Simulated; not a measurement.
Input and command of a calculation (plane waves; scalar-relativistic PAW potentials unless the input names others):

```yaml
crystal:
  lattice:
    - [0.0, 2.7209096952, 2.7209096952]
    - [2.6957048548, 0.0252048404, 2.6957048548]
    - [2.6957048548, 2.6957048548, 0.0252048404]
  atoms:
    - { symbol: Si, position: [0.25, 0.25, 0.25] }
    - { symbol: Si, position: [0.75, 0.75, 0.75] }
    - { symbol: Ni, position: [0.0, 0.0, 0.0] }
basis:
  ecutwfc: 420
kpoints:
  mp_grid: { grid: [16, 16, 16] }
hamiltonian:
  xc: pbesol
scf:
  occupations: { method: fermi_dirac, width: 0.3 }
  n_extra_bands: 0
  max_iter: 50
output:
  forces: true
  eigenvalues: true
  stress: true
```

```bash
dft run input.yaml --threads 1 --pin off --max-ram 2560MiB --backend cpu --events-out ev --progress --plain --runs-dir out
```

Question: What is wrong with this input?

Answer: The program refuses it, because of too few bands (scf.n_extra_bands: not typed → 0). Also changed, but not at fault: scf.occupations: {"method": "gaussian", "width": 0.15} → {"method": "fermi_dirac", "width": 0.3}. With the sound run's settings it is accepted.

Abridged log:
```
Error: inconsistent input (scf.n_extra_bands, scf.occupations.method): n_bands = 13 leaves no empty band above the 13 bands per channel that the deck's 26 electrons occupy, and the occupations search for the Fermi level (a smearing at a finite width, or tetrahedra): a level found among occupied bands alone can fill a metal as an insulator; raise scf.n_extra_bands until at least 14 bands are solved (omitted, it auto-derives to 18) (see scf.n_extra_bands in the input reference)
```